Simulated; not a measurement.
**Relaxing CaF2**

Computed with DFT r2SCAN, scalar-relativistic, plane waves, PAW. Cutoff 500 eV, Γ-centred k mesh, Gaussian smearing, no spin polarisation in the final step.

This is the end of a relaxation of cell and atoms.

```
Ca F
1.0
     0.00000    2.71961    2.71961
     2.71961    0.00000    2.71961
     2.71961    2.71961    0.00000
Ca F
1 2
Direct
  0.00000 0.00000 0.00000
  0.75000 0.75000 0.75000
  0.25000 0.25000 0.25000
```

Formation energies are uncorrected and refer to the elements' standard structures at the same level (F₂ as a molecule).

Task: What space group does it have?

Result: Fm-3m (No. 225). Conventional cell: a = 5.439 Å. Ca has 8 F at 2.36 Å; around F lie 4 Ca at 2.36 Å and 6 F at 2.72 Å.

Task: What is its formation energy per atom?

Result: -4.244 eV/atom.

Task: Is it a metal?

Result: No, the gap on the 8×8×8 mesh is 8.03 eV.

The final run used a 8×8×8 mesh on its 3-atom cell and 0.02 eV smearing.

Cost: 2 runs of about 0.25 core-minutes in all, on Arm Neoverse V2 (shared hosts).